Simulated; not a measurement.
# Lu6WO12: field gradients at two levels of theory

Cell: a Materials Project structure (computed, not necessarily an observed phase).

Space group R-3:H (No. 148); a = 9.5280, c = 9.0521 Å, γ = 120.00°.

| site | Wyckoff | site symmetry | x | y | z |
| --- | --- | --- | --- | --- | --- |
| Lu | 18f | 1 | 0.0382 | 0.7857 | 0.6418 |
| W | 3a | -3. | 0.0000 | 0.0000 | 0.0000 |
| O8 | 18f | 1 | 0.6336 | 0.4853 | 0.4490 |
| O10 | 18f | 1 | 0.8089 | 0.7795 | 0.6021 |

One atom of each set is listed; the run and its k-mesh use a cell of 19 atoms with edges of 6.27, 6.27, 6.27 Å.

First run. Computed with an electronic-structure code: DFT, PBE, plane waves and PAW, scalar-relativistic, 420 eV cutoff, Γ-centred 4×4×4 k-points, Fermi–Dirac smearing 0.02 eV.

| site | V_zz (10²¹ V/m²) | η |
| --- | --- | --- |
| Lu | -29.8 | 0.39 |
| W | 14.95 | 0.00 |
| O8 | -0.96 | 0.73 |
| O10 | 2.15 | 0.93 |

Second run. The same atoms and settings, except that the functional is r2SCAN and the cutoff is 500 eV.

Task: Given the first result, estimate the second.

Result: 

```csv
site,V_zz,η,change of V_zz
Lu,-30.6,0.38,-0.82
W,15.29,0.00,+0.34
O8,-1.04,0.92,-0.08
O10,2.35,0.87,+0.20
```

The largest change of V_zz is on Lu, from -29.8 to -30.6. In per cent, |V_zz| changes by +3 on Lu, +2 on W, +8 to +9 on O (all sites that start above 0.5). Where |V_zz| stays above 0.1, η moves most on O8, from 0.73 to 0.92.

Without spin–orbit coupling the gradients at and beside Lu and W can be off by some per cent, at some sites by more.
For the first run: At this cell the PBE pressure is 9 GPa, so with PBE the cell would grow if it were relaxed. The entry's cell may itself be off.
For the second run: The largest force is 0.4 eV/Å, so the atoms aren't at the calculated equilibrium and relaxing them would move these values.

Cost: of two timed runs behind this (inputs of 19 atoms), the shorter needed 65 s of wall time and the longer 88 s, on one thread of Intel Xeon Platinum 8259CL (Skylake/Cascade Lake). Launch command: `dft run input.yaml --threads 1 --pin off --max-ram 2560MiB --backend cpu --events-out ev --progress --plain --runs-dir out`. The hosts were shared, so the times are rough. The program was a development build.
